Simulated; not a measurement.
# CuO (Cc): a series of runs

Aim: see how the results for CuO move with the level of theory and the settings. Levels: LDA+U, r2SCAN+D3(BJ), PBE. Tasks: relaxation of cell and atoms, single point.

All numbers are computed with an electronic-structure code; they aren't measurements. Logs are shortened: lines on timing, memory, paths and dates and some standing lists are left out, and cuts for length are marked.

### Step 1. The crystal as given

Symmetry: Cc, No. 9, monoclinic system. The conventional cell has a = 4.689 Å, b = 3.427 Å, c = 5.132 Å, α = 90.00°, β = 99.65°, γ = 90.00°. Cu (site symmetry 1) has 4 O at 1.91 to 2.02 Å as nearest neighbours. Around O (site symmetry 1) lie 4 Cu at 1.91 to 2.02 Å.

### Step 2. Relaxation of cell and atoms, LDA+U

input.yaml reads:

```yaml
crystal:
  lattice:
    - [2.34464976, -1.71339982, 0.0]
    - [2.34464976, 1.71339982, 0.0]
    - [-0.86054991, 0.0, 5.05943948]
  atoms:
    - { symbol: Cu, position: [0.0032, 0.4968, 0.0] }
    - { symbol: Cu, position: [0.4968, 0.0032, 0.5] }
    - { symbol: O, position: [0.5714, 0.4056, 0.2537] }
    - { symbol: O, position: [0.4056, 0.5714, 0.7537] }
hamiltonian:
  xc: lda
  pseudopotentials: { kind: paw }
  hubbard: { sites: [{ species: Cu, l: d, u_eff: 4.5 }] }
kpoints:
  mp_grid: { grid: [10, 10, 5] }
scf:
  occupations: { method: fermi_dirac, width: 0.05 }
output:
  forces: true
  stress: true
  eigenvalues: true
relax:
  f_tol: 0.01
  max_steps: 40
  cell: { stress_tol: 0.05 }
```

Potentials or basis: built-in PAW.

Started as:

```bash
$ dft run input.yaml --threads 2 --pin off --max-ram 5632MiB --backend cpu --events-out ev --progress --plain --runs-dir out
```

The log of the run:

```text
Warning: RAYON_NUM_THREADS=2 ignored (pool sized by the plan → 2); use --threads N
Cu: projections on atomic orbitals take those of the free atom [Ne] 3s2 3p6 3d10 4s1, of charge +0.00 (hamiltonian.pseudopotentials.projection_atoms); the dataset's partial waves leave at most 2.0e-6 of an orbital's norm unspanned inside its sphere
O: projections on atomic orbitals take those of the free atom [He] 2s2 2p4, of charge +0.00 (hamiltonian.pseudopotentials.projection_atoms); the dataset's partial waves leave at most 1.9e-8 of an orbital's norm unspanned inside its sphere
Engine: dft, aarch64-unknown-linux-gnu
Pseudopotentials: kind: paw
Pseudopotential: Cu, paw, valence charge 19, recommended cutoff 420 eV (normal), Cu.paw
Pseudopotential: O, paw, valence charge 6, recommended cutoff 420 eV (normal), O.paw
Functional definition: SPW92
  exchange = slater_x
  correlation = pw_c
Crystal: 4 atoms, lattice volume = 40.651 Å³
Basis set: ecut = 420 eV, 789 PW (Γ)
Bands: 30, of which v1, the nominal top of the filled ones, is band 25 counted from 1 (24 counted from 0)
Symmetry: 2 space group operations
Space group: Cc (ITA 9), of the structure as read, at distance tolerance 3.4e-5 Å
k-points: 141 of 500 (time reversal used)
Non-local potential: Cu, projectors of the file, l = 0: 3, l = 1: 2, l = 2: 3, l = 3: 1
Non-local potential: O, projectors of the file, l = 0: 2, l = 1: 2, l = 2: 1
PAW form: soft (Blöchl's): semilocal exchange-correlation on the pseudo side does not see the compensation charge
PAW frozen core: Cu, regenerated for the run's functional, and the local potential with it (the file was generated under x = pbe(κ = 0.804, μ = 0.2195149727645171), c = pbe(β = 0.06672455060314922))
PAW frozen core: O, regenerated for the run's functional, and the local potential with it (the file was generated under x = pbe(κ = 0.804, μ = 0.2195149727645171), c = pbe(β = 0.06672455060314922))
PAW one-centre angular grid: Cu, 590 points (default); XC on 64 Gauss nodes
PAW one-centre angular grid: O, 110 points (default); XC on 64 Gauss nodes
Initial density: superposition of atomic densities (chi_scale 0.1, normalization cell, long waves of neutral atoms under a Hubbard term (reshape's long-wave potential 0.00 eV rms, cloud 1.98 Å wide))
Initial wavefunctions: pseudopotential atomic-orbital guess
Functional: x = slater, c = lda
SCF iter   1: F=—  HF=-14217.016925 eV  |F-HF|=—  |Δ(HF+E_count)|=         —  Δρ=8.37e-2  dr2=1.94e0  ethr=3.10e-3  ⟨swp⟩=5.0  Hψ=14435  notcnv=0
preconditioner: auto → Kerker (q_TF=auto, 2.824 Å⁻¹)  [metal: Δε(μ)=0.015 eV  Ē_g=12.297 eV  σ=0.050 eV  W_gap=0.07  n_scr=20 (ndim 8)  ℏωp=34.0 eV  f_vac=0.000  D(μ)=1.89/eV (n_scr^D=20)]
SCF iter   2: F=—  HF=-14217.018880 eV  |F-HF|=—  |Δ(HF+E_count)|=   1.96e-3  Δρ=6.47e-2  dr2=7.08e-1  ethr=3.10e-3  ⟨swp⟩=2.1  Hψ=7600  notcnv=0
SCF iter   3: F=—  HF=-14217.029999 eV  |F-HF|=—  |Δ(HF+E_count)|=   1.11e-2  Δρ=2.06e-2  dr2=3.89e-2  ethr=1.42e-3  ⟨swp⟩=2.0  Hψ=7930  notcnv=0
SCF iter   4: F=—  HF=-14217.162544 eV  |F-HF|=—  |Δ(HF+E_count)|=   1.33e-1  Δρ=2.45e-2  dr2=1.39e-1  ethr=7.77e-5  ⟨swp⟩=2.0  Hψ=8402  notcnv=0
SCF iter   5: F=—  HF=-14217.139024 eV  |F-HF|=—  |Δ(HF+E_count)|=   2.35e-2  Δρ=2.15e-3  dr2=1.44e-3  ethr=7.77e-5  ⟨swp⟩=2.0  Hψ=8126  notcnv=0
SCF iter   6: F=—  HF=-14217.140461 eV  |F-HF|=—  |Δ(HF+E_count)|=   1.44e-3  Δρ=9.12e-4  dr2=1.33e-4  ethr=2.89e-6  ⟨swp⟩=2.0  Hψ=7362  notcnv=0
SCF iter   7: F=—  HF=-14217.140604 eV  |F-HF|=—  |Δ(HF+E_count)|=   1.43e-4  Δρ=1.62e-4  dr2=8.67e-6  ethr=2.66e-7  ⟨swp⟩=2.0  Hψ=6495  notcnv=0
SCF iter   8: F=—  HF=-14217.140607 eV  |F-HF|=—  |Δ(HF+E_count)|=   2.97e-6  Δρ=4.41e-5  dr2=9.06e-7  ethr=1.73e-8  ⟨swp⟩=1.0  Hψ=4230  notcnv=0
SCF iter   9: F=-14217.140607 eV  HF=-14217.140607 eV  |F-HF|=8.76e-9  |Δ(HF+E_count)|=   3.78e-9  Δρ=1.01e-5  dr2=4.32e-8  ethr=2.00e-10  ⟨swp⟩=3.0  Hψ=15993  notcnv=0
SCF 1 converged in 9 iterations: F = -14217.140607 eV  dr2 = 4.32e-8
relax step   1: F+E_penalty+E_count = -14217.14060680 eV  Δ(F+E_penalty+E_count) = +0.000e0 eV  max|allowed force component| = 6.151e-1 eV/Å  Δτ_max = 0.0000 Å  P = -7.364 GPa  Ω = 40.651 Å³  (9 SCF iters, dr2 threshold 1.00e-7 eV, accepted)
[... 11 lines left out ...]
relax step  25: F+E_penalty+E_count = -14217.30659010 eV  Δ(F+E_penalty+E_count) = -2.812e-5 eV  max|allowed force component| = 2.959e-4 eV/Å  Δτ_max = 0.0025 Å  P = +0.003 GPa  Ω = 41.597 Å³  energy of the carried Pulay correction = -1.710e-5 eV  (7 SCF iters, dr2 threshold 8.73e-9 eV, accepted)
[... 10 lines left out ...]
relax step  26: F+E_penalty+E_count = -14217.30656666 eV  Δ(F+E_penalty+E_count) = +2.344e-5 eV  max|allowed force component| = 1.986e-4 eV/Å  Δτ_max = 0.0000 Å  P = +0.004 GPa  Ω = 41.597 Å³  stress off target by 3.78e-2 GPa  SCF on the basis re-selected at this cell (its energy is not comparable with the rows above)  (7 SCF iters)
basis re-selected at this cell: Δ(F+E_penalty+E_count) = +2.344e-5 eV, ΔP = +0.001 GPa vs the last step (what re-selecting the basis moved, of the pressure what is left beyond the Pulay correction that the steps carried, after the strain that the cell walked since its last selection, with what the two solves' SCF thresholds leave and, on support functions, any second-order correction that the steps lacked; it is no measure of the basis error at this ecutwfc). This SCF's stress stands 3.78e-2 GPa from its target on what of the cell is left free (relax.cell.stress_tol is 5.00e-2 GPa) and its largest allowed force component is 1.99e-4 eV/Å (relax.f_tol is 1.00e-2 eV/Å): within both
SCF converged after 7 iterations
Free energy (F): -14217.306567 eV
Harris-Foulkes:  -14217.306567 eV  (|F-HF|=5.46e-12)
Internal energy: -14217.286964 eV  (E = F + TS)
E sigma→0 (E₀):  -14217.296766 eV
Entropy (-TS):   -0.019602 eV (-4.901 meV/atom)
Fermi energy:    11.104792 eV
--- Per-component energies (eV) ---
  E_band       = -919.121888
  E_kinetic    = 944.435457
  E_local      = -9949.126591  (includes V_loc(G=0)·N_el)
  E_nonlocal   = 895.655936
  E_hartree    = 4311.281372
  E_xc         = -320.579973
  E_vxc        = -414.145999  (∫ρ·V_xc dr)
  E_hubbard    = 1.885222  (on-site DFT+U / exact-exchange correction)
  E_vhub       = -38.960827  (the Hubbard potential's part of the band-sum identity)
  E_paw        = -3481.921910  (= ΣΔE_a)
  E_vpaw       = -979.547955  (= ΣTr[D̂ρ^β])
  E_aug_tail   = 0.005382  (compensation charges beyond the density's cutoff)
  E_ewald      = -6620.015022
  E_core_change = 1.093163  (= ΣΔE_core)
  E_smearing   = -0.019602  (= −TS)
  E_closure    = 0.000000  (closes the sum)
  Σ components = -14217.306567   (vs F -14217.306567, Δ=0.00e0)
--- Forces (eV/Å), atoms counted from 1 ---
  atom   1  Cu    -0.00000092    -0.00000646    -0.00000086
  atom   2  Cu    -0.00000092     0.00000646    -0.00000086
  atom   3  O      0.00000109     0.00019861     0.00000039
  atom   4  O      0.00000109    -0.00019861     0.00000039
  max |Σ_I F_I| component: 9.32e-7 eV/Å
--- Stress (GPa, compression-positive) ---
       -0.030073      -0.000000       0.010463
       -0.000000       0.037837      -0.000000
        0.010463      -0.000000       0.004274
  P = ⅓ Tr σ = 0.0040 GPa (0.040 kbar)
--- Band table (eV; the first three rows and the last of 141) ---
  k-point 0: bands = ["-99.9589", "-99.9582", "-57.9019", "-57.9019", "-57.8790", "-57.8708", "-57.5822", "-57.5821", "-8.7048", "-7.1284", "2.2292", "4.9739", "4.9909", "5.9832", "6.2591", "6.5903", "7.2731", "7.3539", "7.3633", "7.3776", "7.7227", "7.7246", "8.2706", "8.6635", "11.8523", "11.8733", "12.9743", "17.6657", "19.0178", "25.0375"]
[... 3 lines left out ...]
Occupation matrices written to <dir>
--- Relaxed structure (19 steps of the walk, 19 accepted, 7 SCFs on fresh bases) ---
  F+E_penalty+E_count = -14217.30656666 eV   max|allowed force component| = 1.986e-4 eV/Å   (the final SCF, on the basis selected at the relaxed cell)
  cell:  # Å, volume = 41.5967 Å³
    - [2.028399137137507, -2.018581426209973, 0.15554976412504834]
    - [2.028399137137507, 2.018581426209973, 0.15554976412504834]
    - [-0.4088218605361349, 0.0, 5.048251058678756]
  atoms:
    - { symbol: Cu, position: [-0.005750152478617361, 0.494250315844954, 0.0018500072504453804] }
    - { symbol: Cu, position: [0.49425031584495394, -0.005750152478617418, 0.5018500072504453] }
    - { symbol: O, position: [0.4955122385494122, 0.4929875980842513, 0.2518499927495546] }
    - { symbol: O, position: [0.4929875980842512, 0.49551223854941207, 0.7518499927495548] }
```

Wall time 4.7 min (2 threads of Arm Neoverse V1, shared host); peak memory 0.5 GiB.

Results:

```
Free energy                            : -14217.3066 eV
Relaxed volume                         : 10.40 Å³/atom
Relaxed cell                           : a = 2.866 Å, b = 2.866 Å, c = 5.065 Å, α = 90.17°, β = 90.17°, γ = 89.55°
Space group after relaxing (to 0.05 Å) : P4_2/mmc (No. 131)
Energy gained by relaxing              : 41.5 meV/atom
Ionic steps                            : 26
Pressure after relaxing                : 0.0 GPa
Band gap on the k mesh                 : none (metal or under the smearing width)
```

Step by step:
```csv
step,energy change (eV),largest force (eV/Å),volume (Å³)
1,0.0000,0.7733,40.65
2,-0.0610,0.6099,39.96
3,-0.1187,0.1076,39.23
4,-0.1275,0.0192,39.83
5,-0.1295,0.0359,40.59
6,-0.1307,0.0142,40.52
7,-0.1306,0.0009,40.54
8,-0.1421,0.0021,40.54
9,-0.1476,0.0045,40.96
10,-0.1472,0.0024,41.18
11,-0.1476,0.0004,41.14
12,-0.1565,0.0006,41.14
13,-0.1587,0.0035,41.38
14,-0.1588,0.0004,41.43
15,-0.1587,0.0002,41.46
16,-0.1628,0.0010,41.46
17,-0.1637,0.0013,41.54
18,-0.1636,0.0006,41.57
19,-0.1652,0.0013,41.57
20,-0.1658,0.0037,41.52
21,-0.1655,0.0001,41.59
22,-0.1658,0.0002,41.59
23,-0.1659,0.0005,41.59
24,-0.1660,0.0004,41.59
25,-0.1660,0.0003,41.60
26,-0.1660,0.0002,41.60
```

Final structure:
```cif
data_structure
_symmetry_space_group_name_H-M 'P 1'
_symmetry_Int_Tables_number 1
_cell_length_a 2.8659
_cell_length_b 2.8659
_cell_length_c 5.0648
_cell_angle_alpha 90.174
_cell_angle_beta 90.174
_cell_angle_gamma 89.554
_cell_volume 41.60
loop_
_atom_site_label
_atom_site_type_symbol
_atom_site_fract_x
_atom_site_fract_y
_atom_site_fract_z
_atom_site_occupancy
Cu1 Cu 0.99425 0.49425 0.00185 1
Cu2 Cu 0.49425 0.99425 0.50185 1
O1 O 0.49551 0.49299 0.25185 1
O2 O 0.49299 0.49551 0.75185 1
```

Levels at points of the mesh, in eV from the Fermi level:
```
             k point  band 23  band 24  band 25  band 26  band 27  band 28
  (0.00, 0.00, 0.00)    -2.83    -2.44     0.75     0.77     1.87     6.56
 (0.00, -0.50, 0.00)    -2.49    -1.94     0.33     0.56     3.93     6.44
(-0.50, -0.50, 0.00)    -1.89    -1.88    -1.86     1.31     2.30     7.61
```

Eigenvalues of the final occupation matrices:
| site | spin | trace | eigenvalues |
| --- | --- | --- | --- |
| site 1 | 1 | 4.75 | 0.80 0.97 0.99 0.99 1.00 |
| site 2 | 1 | 4.75 | 0.80 0.97 0.99 0.99 1.00 |

Caveat: the plane-wave basis is chosen anew once the cell has moved, so the energies of steps on either side of that aren't comparable; the pressure holds a Pulay correction of +0.9 GPa for the finite cutoff; the run has no spin polarisation; U without spin polarisation on a metal has little footing; the PAW data sets come from PBE, with cores solved anew for the run's functional, which leaves a small shift of forces and pressure.

### Step 3. Relaxation of cell and atoms, r2SCAN+D3(BJ)

input.yaml, as its differences from that of step 2:

```diff
@@ -11,5 +11,5 @@
 hamiltonian:
-  xc: lda
+  xc: r2scan
   pseudopotentials: { kind: paw }
-  hubbard: { sites: [{ species: Cu, l: d, u_eff: 4.5 }] }
+  dispersion: d3bj
 kpoints:
```

Potentials or basis: built-in PAW.

Started as:

```bash
$ dft run input.yaml --threads 2 --pin off --max-ram 5632MiB --backend cpu --events-out ev --progress --plain --runs-dir out
```

Wall time 6.1 min (2 threads of Arm Neoverse V1, shared host); peak memory 0.54 GiB.

Results (log left out):

| Quantity | Value |
| --- | --- |
| Free energy | -14397.7994 eV |
| Relaxed volume | 10.60 Å³/atom |
| Relaxed cell | a = 2.878 Å, b = 2.878 Å, c = 5.119 Å, α = 89.98°, β = 89.98°, γ = 89.89° |
| Space group after relaxing (to 0.05 Å) | P4_2/mmc (No. 131) |
| Energy gained by relaxing | 33.1 meV/atom |
| Ionic steps | 16 |
| Pressure after relaxing | 0.0 GPa |
| Band gap on the k mesh | none (metal or under the smearing width) |

The path:
```csv
step,energy change (eV),largest force (eV/Å),volume (Å³)
1,0.0000,0.7349,40.65
2,-0.0332,0.5795,40.44
3,-0.0868,0.2153,40.70
4,-0.1028,0.0080,41.15
5,-0.1169,0.0723,42.08
6,-0.1227,0.0041,42.18
7,-0.1229,0.0011,42.25
8,-0.1229,0.0034,42.24
9,-0.1229,0.0028,42.26
10,-0.1229,0.0002,42.25
11,-0.1298,0.0003,42.25
12,-0.1317,0.0007,42.36
13,-0.1322,0.0052,42.40
14,-0.1325,0.0052,42.40
15,-0.1325,0.0001,42.40
16,-0.1325,0.0001,42.40
```

Final structure:
```
Cu O
1.0
     2.03063   -2.03301    0.16014
     2.03063    2.03301    0.16014
    -0.39973    0.00000    5.10386
Cu O
2 2
Direct
  0.99425 0.49425 0.00185
  0.49425 0.99425 0.50185
  0.49409 0.49441 0.25185
  0.49441 0.49409 0.75185
```

Levels at points of the mesh, in eV from the Fermi level:
```tsv
k point	band 21	band 22	band 23	band 24	band 25	band 26	band 27	band 28	band 29	band 30
(0.00, 0.00, 0.00)	-2.70	-2.70	-2.61	-2.28	0.69	0.70	1.78	6.58	7.87	14.11
(0.00, -0.50, 0.00)	-2.63	-2.20	-1.80	-1.76	0.25	0.48	3.83	6.43	7.15	11.72
(-0.50, -0.50, 0.00)	-2.69	-2.69	-1.59	-1.40	-1.39	1.24	2.27	7.47	10.56	10.60
```

Caveat: the plane-wave basis is chosen anew once the cell has moved, so the energies of steps on either side of that aren't comparable; the run has no spin polarisation; semilocal functionals often make such compounds metallic where correlation or magnetic order opens a gap, which also shifts bond lengths; pairwise dispersion overbinds metals, which lowers pressure and volume; the PAW data sets come from PBE, with cores solved anew for the run's functional, which leaves a small shift of forces and pressure; the dispersion damping was fitted for another functional or another form of the correction. With open d or f shells a metallic result of r2SCAN can be an artefact of self-interaction; +U or a hybrid may open a gap.

### Step 4. Single point, PBE

input.yaml, as its differences from that of step 3:

```diff
@@ -11,5 +11,4 @@
 hamiltonian:
-  xc: r2scan
+  xc: pbe
   pseudopotentials: { kind: paw }
-  dispersion: d3bj
 kpoints:
@@ -18,2 +17,4 @@
   occupations: { method: fermi_dirac, width: 0.05 }
+basis:
+  ecutwfc: "500 eV"
 output:
@@ -22,5 +23 @@
   eigenvalues: true
-relax:
-  f_tol: 0.01
-  max_steps: 40
-  cell: { stress_tol: 0.05 }
```

Started as:

```bash
$ dft run input.yaml --threads 2 --pin off --max-ram 5632MiB --backend cpu --events-out ev --progress --plain --runs-dir out
```

Run time: 9.2 s. Hardware: 2 threads of Arm Neoverse V1, shared host; peak memory 0.41 GiB.

It converged, with:

- Free energy: -14382.3361 eV
- Pressure: 5.7 GPa
- Largest force: 0.761 eV/Å
- Band gap on the k mesh: none (metal or under the smearing width)

Forces on the atoms (eV/Å):
```
Cu  -0.631  0.348  0.244
Cu  -0.631 -0.348  0.244
O    0.631  0.306 -0.244
O    0.631 -0.306 -0.244
```

Stress tensor (GPa, compression positive):
```
 5.49  0.00 -1.74
 0.00  6.68  0.00
-1.74  0.00  4.94
```

Levels at points of the mesh, in eV from the Fermi level:
```csv
k point,band 22,band 23,band 24,band 25,band 26,band 27,band 28,band 29
"(0.00, 0.00, 0.00)",-2.21,-2.13,-1.65,0.21,0.92,1.68,6.00,8.11
"(0.00, -0.50, 0.00)",-1.59,-1.49,-1.39,-0.03,0.29,4.85,6.26,6.90
"(-0.50, -0.50, 0.00)",-2.11,-1.66,-1.21,-0.65,1.06,3.33,7.01,8.50
```

Caveat: the run has no spin polarisation; semilocal functionals often make such compounds metallic where correlation or magnetic order opens a gap, which also shifts bond lengths. With open d or f shells a metallic result of PBE can be an artefact of self-interaction; +U or a hybrid may open a gap.

### Step 5. The runs side by side

| task | level | U | cell | cutoff (eV) | hubbard projectors | double counting | gap on the mesh (eV) | pressure (GPa) | relaxed volume (Å³/atom) |
| --- | --- | --- | --- | --- | --- | --- | --- | --- | --- |
| relaxation of cell and atoms | LDA+U | Cu d U = 4.5 eV | relaxed | 420 | ortho-atomic (the default) | fll (the default) | none | 0.0 | 10.40 |
| relaxation of cell and atoms | r2SCAN+D3(BJ) | - | relaxed | 500 | - | - | none | 0.0 | 10.60 |
| single point | PBE | - | as given | 500 | - | - | none | 5.7 | - |

Alike in all rows: potentials or basis built-in PAW; no spin polarisation; k mesh 10 × 10 × 5; smearing fermi-dirac 0.05 eV.

Caveats: the run has no spin polarisation; the plane-wave basis is chosen anew once the cell has moved, so the energies of steps on either side of that aren't comparable (some runs); the PAW data sets come from PBE, with cores solved anew for the run's functional, which leaves a small shift of forces and pressure (some runs); semilocal functionals often make such compounds metallic where correlation or magnetic order opens a gap, which also shifts bond lengths (some runs); U without spin polarisation on a metal has little footing (some runs); pairwise dispersion overbinds metals, which lowers pressure and volume (some runs); the dispersion damping was fitted for another functional or another form of the correction (some runs).

Absolute energies hang on the potentials; compare differences alone.
